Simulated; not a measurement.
**Sn7Ru3: checking a database structure before trusting its electric field gradients**

The cell is a structure deposited in the COD, taken as it stands.

```cif
data_structure
_symmetry_space_group_name_H-M 'P 1'
_symmetry_Int_Tables_number 1
_cell_length_a 8.1001
_cell_length_b 8.1001
_cell_length_c 8.1001
_cell_angle_alpha 109.471
_cell_angle_beta 109.471
_cell_angle_gamma 109.471
_cell_volume 409.12
loop_
_atom_site_label
_atom_site_type_symbol
_atom_site_fract_x
_atom_site_fract_y
_atom_site_fract_z
_atom_site_occupancy
Sn1 Sn 0.50000 0.75000 0.25000 1
Sn2 Sn 0.75000 0.50000 0.25000 1
Sn3 Sn 0.50000 0.25000 0.75000 1
Sn4 Sn 0.25000 0.50000 0.75000 1
Sn5 Sn 0.25000 0.75000 0.50000 1
Sn6 Sn 0.75000 0.25000 0.50000 1
Sn7 Sn 0.32220 0.32220 0.32220 1
Sn8 Sn 0.32220 0.00000 0.00000 1
Sn9 Sn 0.00000 0.00000 0.67780 1
Sn10 Sn 0.00000 0.32220 0.00000 1
Sn11 Sn 0.67780 0.00000 0.00000 1
Sn12 Sn 0.67780 0.67780 0.67780 1
Sn13 Sn 0.00000 0.67780 0.00000 1
Sn14 Sn 0.00000 0.00000 0.32220 1
Ru15 Ru 0.00000 0.34513 0.34513 1
Ru16 Ru 0.34513 0.00000 0.34513 1
Ru17 Ru 0.00000 0.65487 0.65487 1
Ru18 Ru 0.65487 0.00000 0.65487 1
Ru19 Ru 0.34513 0.34513 0.00000 1
Ru20 Ru 0.65487 0.65487 0.00000 1
```

Atom numbers follow the list; atoms alike are taken as one site, whose name carries the number of the first.

Level of theory: DFT, PBE, plane waves and PAW, scalar-relativistic, 420 eV cutoff, Γ-centred 5×5×5 k-points, Fermi–Dirac smearing 0.05 eV.

(1) Do the atoms and the cell lie near the calculated equilibrium?

## Answers

(1) Nearly. The largest force is 0.046 eV/Å, on atom 8 (Sn: 3 Ru at 2.74 Å, 4 Sn at 2.88–3.01 Å), and the pressure is 4.6 GPa.

The run behind this (20 atoms in its input) took 81 s of wall time on one thread of Arm Neoverse V1. The command was `dft run input.yaml --threads 1 --pin off --max-ram 3072MiB --backend cpu --events-out ev --progress --plain --runs-dir out`. The host was shared with other jobs. The program was a development build.
